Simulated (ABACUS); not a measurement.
# TiSe2 (P-3m1) in ABACUS: a series of runs, part 2 of 2

ABACUS 3.10.1.

## 4. Single point, PBE

The COD entry that gives the cell may itself be a prediction, so a difference from it is no test against experiment.

Contents of INPUT:

```
INPUT_PARAMETERS
suffix              TiSe2
calculation         scf
basis_type          pw
pseudo_dir          ./
latname             hexagonal
symmetry            1
dft_functional      pbe
ecutwfc             87
pseudo_rcut         7
nspin               1
nbands              27
ks_solver           dav
smearing_method     fd
smearing_sigma      0.00367493
scf_thr             1e-08
scf_nmax            100
mixing_type         broyden
mixing_beta         0.7
cal_force           1
cal_stress          1
kpar                4
```

Contents of STRU:

```
ATOMIC_SPECIES
Se 78.9710 Se.upf
Ti 47.8670 Ti.upf

LATTICE_CONSTANT
6.6820715767

LATTICE_PARAMETERS
1.6979638009

ATOMIC_POSITIONS
Direct

Se
0.0
2
0.6666666667 0.3333333333 0.7448000000 1 1 1
0.3333333333 0.6666666667 0.2552000000 1 1 1

Ti
0.0
1
0.0000000000 0.0000000000 0.0000000000 1 1 1
```

Contents of KPT:

```
K_POINTS
0
Gamma
6 6 4 0 0 0
```

Potentials or basis: PseudoDojo NC SR 0.4.1 PBE standard, plane waves.

Started as:

```
> OMP_NUM_THREADS=1 mpirun -np 4 abacus > log
```

running log:

```text
ABACUS v3.10.1

               Atomic-orbital Based Ab-initio Computation at UStc

 ------------------------------------------------------------------------------------

 READING GENERAL INFORMATION
                           global_out_dir = OUT.TiSe2/
                           global_in_card = INPUT
                               pseudo_dir = ./
                              orbital_dir =
                                    DSIZE = 4
                                    GSIZE = 1

 READING UNITCELL INFORMATION
                                    ntype = 2
                  lattice constant (Bohr) = 6.68207
              lattice constant (Angstrom) = 3.536

 READING ATOM TYPE 1
                               atom label = Se
                      L=0, number of zeta = 1
                      L=1, number of zeta = 1
                      L=2, number of zeta = 1
             number of atom for this type = 2

 READING ATOM TYPE 2
                               atom label = Ti
                      L=0, number of zeta = 1
                      L=1, number of zeta = 1
                      L=2, number of zeta = 1
             number of atom for this type = 1

                        TOTAL ATOM NUMBER = 3
DIRECT COORDINATES
    atom                   x                   y                   z     mag                  vx                  vy                  vz
taud_Se1            0.6666666667        0.3333333333        0.7448000000  0.0000        0.0000000000        0.0000000000        0.0000000000
taud_Se2            0.3333333333        0.6666666667        0.2552000000  0.0000        0.0000000000        0.0000000000        0.0000000000
taud_Ti1            0.0000000000        0.0000000000        0.0000000000  0.0000        0.0000000000        0.0000000000        0.0000000000

                          Volume (Bohr^3) = 438.725
                             Volume (A^3) = 65.0123

 Lattice vectors: (Cartesian coordinate: in unit of a_0)
                   +1                  +0                  +0
                 -0.5           +0.866025                  +0
                   +0                  +0            +1.69796
 Reciprocal vectors: (Cartesian coordinate: in unit of 2 pi/a_0)
                   +1            +0.57735                  -0
                   -0             +1.1547                  -0
                   +0                  -0           +0.588941
 The esolver type has been set to : ksdft_pw

                PAO radial cut off (Bohr) = 7

 Read in pseudopotential file is Se.upf
                     pseudopotential type = NC
          exchange-correlation functional = PBE
                 nonlocal core correction = 1
                        valence electrons = 16
                                     lmax = 2
                           number of zeta = 3
                     number of projectors = 6
                           L of projector = 0
[... 5 lines left out ...]
                PAO radial cut off (Bohr) = 7

 Read in pseudopotential file is Ti.upf
                     pseudopotential type = NC
          exchange-correlation functional = PBE
                 nonlocal core correction = 1
                        valence electrons = 12
                                     lmax = 2
                           number of zeta = 4
                     number of projectors = 6
                           L of projector = 0
                           L of projector = 0
                           L of projector = 1
                           L of projector = 1
                           L of projector = 2
                           L of projector = 2
     initial pseudo atomic orbital number = 28

 SETUP THE ELECTRONS NUMBER
            electron number of element Se = 16
      total electron number of element Se = 32
            electron number of element Ti = 12
      total electron number of element Ti = 12
            AUTOSET number of electrons:  = 44
                           occupied bands = 22
                                   NBANDS = 27
                                   NLOCAL = 27

[... 125 lines left out ...]
                               nkstot now = 24
[... K-POINTS DIRECT COORDINATES: 24 rows ...]

           k-point number in this process = 6
       minimum distributed K point number = 6
[... stars of the k points ...]

[... K-POINTS CARTESIAN COORDINATES: 6 rows ...]

[... K-POINTS DIRECT COORDINATES: 6 rows ...]

 SETUP PLANE WAVES FOR WAVE FUNCTIONS
     energy cutoff for wavefunc (unit:Ry) = 87
              fft grid for wave functions = [ 40, 40, 72 ]
                    number of plane waves = 7993
                         number of sticks = 313

 PARALLEL PW FOR WAVE FUNCTIONS
     PROC   COLUMNS(POT)             PW
        1            313           7993
 --------------- sum -------------------
        1            313           7993

 SETUP NONLOCAL PSEUDOPOTENTIALS IN PLANE WAVE BASIS
 Se non-local projectors:
 projector 1 L=0
 projector 2 L=0
 projector 3 L=1
 projector 4 L=1
 projector 5 L=2
 projector 6 L=2
 Ti non-local projectors:
 projector 1 L=0
 projector 2 L=0
 projector 3 L=1
 projector 4 L=1
 projector 5 L=2
 projector 6 L=2
      TOTAL NUMBER OF NONLOCAL PROJECTORS = 54

 Init Non-Local PseudoPotential table :
 Init Non-Local-Pseudopotential done.

                                     npwx = 6021

 Make real space PAO into reciprocal space.
       max mesh points in Pseudopotential = 701
     dq(describe PAO in reciprocal space) = 0.01
                                    max q = 1124

 number of pseudo atomic orbitals for Se is 3
WARNING: norm of atomic wavefunction # 2 of atomic type Se is 0.999994, renormalized
WARNING: norm of atomic wavefunction # 3 of atomic type Se is 0.99943, renormalized

 number of pseudo atomic orbitals for Ti is 4
WARNING: norm of atomic wavefunction # 3 of atomic type Ti is 0.999499, renormalized
WARNING: norm of atomic wavefunction # 4 of atomic type Ti is 0.990412, renormalized

 -------------------------------------------
 SELF-CONSISTENT
 -------------------------------------------
                                 init_chg = atomic

 PW ALGORITHM --------------- ION=   1  ELEC=   1--------------------------------

 Notice: Threshold on eigenvalues was too large.
 hsover_error=0.44 > DRHO=0.211288
 Origin diag ethr = 0.01
 New diag ethr = 0.0004802

 Density error is 0.20844950554
                          Error Threshold = 0.000480200093891
----------------------------------------------------------
     Energy           Rydberg                 eV
----------------------------------------------------------
 E_KohnSham     -603.8009598012      -8215.1335111652
 E_Harris       -604.4978240267      -8224.6148353645
 E_Fermi        0.7552249589         10.2753627134
----------------------------------------------------------
[... 87 lines left out ...]
 Density error is 4.43714158143e-10
                          Error Threshold = 6.51809986051e-10
----------------------------------------------------------
     Energy           Rydberg                 eV
----------------------------------------------------------
 E_KohnSham     -603.9001783817      -8216.4834492071
 E_KS(sigma->0) -603.8998039362      -8216.4783546146
 E_Harris       -603.9002599252      -8216.4845586641
 E_band         -66.5395518982       -905.3170481823
 E_one_elec     -323.5637068040      -4402.3100785355
 E_Hartree      172.2798516642       2343.9876332283
 E_xc           -114.3272729196      -1555.5023485074
 E_Ewald        -338.2883014313      -4602.6484662075
 E_entropy(-TS) -0.0007488910        -0.0101891849
 E_descf        0.0000000000         0.0000000000
 E_exx          0.0000000000         0.0000000000
 E_Fermi        0.7424525181         10.1015847407
----------------------------------------------------------

 charge density convergence is achieved
 final etot is -8216.4834492 eV
 EFERMI = 10.101584741 eV

 STATE ENERGY(eV) AND OCCUPATIONS    NSPIN == 1
 1/6 kpoint (Cartesian) = 0.0000 0.0000 0.0000 (6009 pws)
       1       -47.5128      0.0138889
       2       -37.2963      0.0138889
       3       -37.2963      0.0138889
       4       -37.2960      0.0138889
       5       -37.2960      0.0138889
       6       -37.2779      0.0138889
[... 164 lines left out ...]
      26        12.7541    1.52329e-24
      27        13.4031    3.51191e-30

------------------------------------------------------------------------------------------
 TOTAL-FORCE (eV/Angstrom)
------------------------------------------------------------------------------------------
                       Se1         0.0000000000         0.0000000000        -0.0975714134
                       Se2         0.0000000000         0.0000000000         0.0975714134
                       Ti1         0.0000000000         0.0000000000         0.0000000000
------------------------------------------------------------------------------------------

----------------------------------------------------------------
 TOTAL-STRESS (KBAR)
----------------------------------------------------------------
         8.7855019409         0.0000000000        -0.0000000000
         0.0000000000         8.7855019409         0.0000000000
         0.0000000000         0.0000000000        26.6294712821
----------------------------------------------------------------
 TOTAL-PRESSURE: 14.733492 KBAR

 --------------------------------------------
 !FINAL_ETOT_IS -8216.4834492070913257 eV
 --------------------------------------------
```

Hardware: 4 MPI ranks of Intel Xeon Platinum 8375C at 2.90GHz (Ice Lake), shared host.

What came out:

```
Free energy            : -8216.4834 eV
Pressure               : 1.5 GPa
Largest force          : 0.098 eV/Å
Band gap on the k mesh : none (metal or under the smearing width)
```

Forces in eV/Å, atoms in the order of the input:
```
Se   0.000  0.000 -0.098
Se   0.000  0.000  0.098
Ti   0.000  0.000  0.000
```

Stress tensor (GPa, compression positive):
```
0.88 0.00 0.00
0.00 0.88 0.00
0.00 0.00 2.66
```

Levels at points of the mesh, in eV from the Fermi level:
| k point | band 19 | band 20 | band 21 | band 22 | band 23 | band 24 | band 25 | band 26 |
| --- | --- | --- | --- | --- | --- | --- | --- | --- |
| (0.00, 0.00, 0.00) | -2.33 | 0.17 | 0.45 | 0.45 | 0.45 | 0.45 | 0.64 | 3.31 |
| (0.50, 0.50, 0.00) | -2.77 | -2.71 | -2.30 | -1.41 | 0.09 | 1.35 | 1.73 | 3.20 |
| (0.00, 0.00, 0.50) | -2.28 | -2.28 | 0.23 | 0.23 | 0.44 | 0.44 | 1.22 | 3.63 |
| (0.50, 0.50, 0.50) | -2.72 | -2.52 | -1.22 | -1.01 | -0.17 | 1.34 | 1.70 | 3.09 |

Caveat: this functional lacks dispersion, which binds the layers, so the pressure and a relaxed spacing across them are unreliable.

## 5. Single point, PBE

Edit INPUT of step 4 so:

```diff
@@ -8,6 +8,6 @@
 dft_functional      pbe
-ecutwfc             87
+ecutwfc             105
 pseudo_rcut         7
 nspin               1
-nbands              27
+nbands              36
 ks_solver           dav
```

STRU is that of step 4.

KPT is that of step 4.

Potentials or basis: PseudoDojo NC SR 0.5 PBE stringent, plane waves.

Started as:

```
> OMP_NUM_THREADS=1 mpirun -np 4 abacus > log
```

Hardware: 4 MPI ranks of Intel Xeon Platinum 8375C at 2.90GHz (Ice Lake), shared host.

It converged, with:

- Free energy: -20027.6762 eV
- Pressure: 1.6 GPa
- Largest force: 0.115 eV/Å
- Band gap on the k mesh: none (metal or under the smearing width)

Forces in eV/Å, atoms in the order of the input:
```
Se   0.000  0.000 -0.115
Se   0.000  0.000  0.115
Ti   0.000  0.000  0.000
```

Stress tensor (GPa, compression positive):
```
0.97 0.00 0.00
0.00 0.97 0.00
0.00 0.00 2.83
```

Levels at points of the mesh, in eV from the Fermi level:
```tsv
k point	band 27	band 28	band 29	band 30	band 31	band 32	band 33	band 34
(0.00, 0.00, 0.00)	-2.33	0.17	0.45	0.45	0.45	0.45	0.64	3.31
(0.50, 0.50, 0.00)	-2.77	-2.72	-2.30	-1.41	0.09	1.35	1.74	3.21
(0.00, 0.00, 0.50)	-2.27	-2.27	0.23	0.23	0.44	0.44	1.21	3.63
(0.50, 0.50, 0.50)	-2.72	-2.51	-1.23	-1.01	-0.17	1.35	1.71	3.09
```

Caveat: this functional lacks dispersion, which binds the layers, so the pressure and a relaxed spacing across them are unreliable.

## 6. Single point, PBE

Edit INPUT of step 5 so:

```diff
@@ -8,6 +8,6 @@
 dft_functional      pbe
-ecutwfc             105
+ecutwfc             87
 pseudo_rcut         7
 nspin               1
-nbands              36
+nbands              16
 ks_solver           dav
```

Edit STRU of step 5 so:

```diff
@@ -1,4 +1,4 @@
 ATOMIC_SPECIES
-Se 78.9710 Se.upf
-Ti 47.8670 Ti.upf
+Se 78.9710 Se_ONCV_PBE-1.2.upf
+Ti 47.8670 Ti_ONCV_PBE-1.2.upf
```

KPT is that of step 5.

Potentials or basis: SG15 ONCV 1.2 PBE, plane waves.

Started as:

```
> OMP_NUM_THREADS=1 mpirun -np 4 abacus > log
```

Results (log left out):

```yaml
Free_energy: -2087.7670 eV
Pressure: 1.5 GPa
Largest_force: 0.116 eV/Å
Band_gap_on_the_k_mesh: none (metal or under the smearing width)
```

Forces in eV/Å, atoms in the order of the input:
```
Se   0.000  0.000 -0.116
Se   0.000  0.000  0.116
Ti   0.000  0.000  0.000
```

Stress tensor (GPa, compression positive):
```
0.91 0.00 0.00
0.00 0.91 0.00
0.00 0.00 2.80
```

Levels at points of the mesh, in eV from the Fermi level:
```tsv
k point	band 10	band 11	band 12	band 13	band 14	band 15
(0.00, 0.00, 0.00)	0.17	0.45	0.45	0.46	0.46	0.64
(0.50, 0.50, 0.00)	-2.72	-2.30	-1.41	0.09	1.35	1.74
(0.00, 0.00, 0.50)	-2.27	0.24	0.24	0.44	0.44	1.22
(0.50, 0.50, 0.50)	-2.51	-1.23	-1.01	-0.17	1.35	1.71
```

Caveat: this functional lacks dispersion, which binds the layers, so the pressure and a relaxed spacing across them are unreliable.

## 7. Single point, PBE

Edit INPUT of step 6 so:

```diff
@@ -11,3 +11,3 @@
 nspin               1
-nbands              16
+nbands              27
 ks_solver           dav
```

Edit STRU of step 6 so:

```diff
@@ -1,4 +1,4 @@
 ATOMIC_SPECIES
-Se 78.9710 Se_ONCV_PBE-1.2.upf
-Ti 47.8670 Ti_ONCV_PBE-1.2.upf
+Se 78.9710 34_Se_16_1.9_2.1_pbe_n_v1.0.upf
+Ti 47.8670 22_Ti_12_2.0_2.8_pbe_n_v1.0.upf
```

KPT is that of step 6.

Potentials or basis: SPMS ONCV 1.0 PBE, plane waves.

Started as:

```
> OMP_NUM_THREADS=1 mpirun -np 4 abacus > log
```

Hardware: 4 MPI ranks of Intel Xeon Platinum 8375C at 2.90GHz (Ice Lake), shared host.

It converged, with:

```yaml
Free_energy: -7848.1143 eV
Pressure: 1.5 GPa
Largest_force: 0.101 eV/Å
Band_gap_on_the_k_mesh: none (metal or under the smearing width)
```

Forces in eV/Å, atoms in the order of the input:
```
Se   0.000  0.000 -0.101
Se   0.000  0.000  0.101
Ti   0.000  0.000  0.000
```

Stress tensor (GPa, compression positive):
```
0.90 0.00 0.00
0.00 0.90 0.00
0.00 0.00 2.67
```

Levels at points of the mesh, in eV from the Fermi level:
```tsv
k point	band 19	band 20	band 21	band 22	band 23	band 24	band 25	band 26
(0.00, 0.00, 0.00)	-2.33	0.17	0.45	0.45	0.45	0.45	0.64	3.31
(0.50, 0.50, 0.00)	-2.77	-2.71	-2.30	-1.41	0.09	1.35	1.73	3.20
(0.00, 0.00, 0.50)	-2.27	-2.27	0.23	0.23	0.44	0.44	1.21	3.63
(0.50, 0.50, 0.50)	-2.71	-2.51	-1.22	-1.01	-0.17	1.34	1.70	3.09
```

Caveat: this functional lacks dispersion, which binds the layers, so the pressure and a relaxed spacing across them are unreliable.

## 8. Summary

```tsv
potentials or basis	cutoff (eV)	radial cutoff of the potentials (pseudo_rcut)	gap on the mesh (eV)	pressure (GPa)	largest force (eV/Å)
unnamed-code NC PBE, plane waves	1184	7 bohr	none	1.4	0.10
GBRV ultrasoft 1.5 PBE, plane waves	544	10 bohr	none	1.4	0.11
PseudoDojo NC SR 0.4.1 PBE standard, plane waves	1184	7 bohr	none	1.5	0.10
PseudoDojo NC SR 0.5 PBE stringent, plane waves	1429	7 bohr	none	1.6	0.11
SG15 ONCV 1.2 PBE, plane waves	1184	7 bohr	none	1.5	0.12
SPMS ONCV 1.0 PBE, plane waves	1184	7 bohr	none	1.5	0.10
```

Alike in all rows: task single point; level PBE; no spin polarisation; cell as given; k mesh 6 × 6 × 4; smearing fermi-dirac 0.05 eV.

Caveats: this functional lacks dispersion, which binds the layers, so the pressure and a relaxed spacing across them are unreliable.

Total energies depend on the potentials used, so only differences within one code and one set of settings carry meaning.
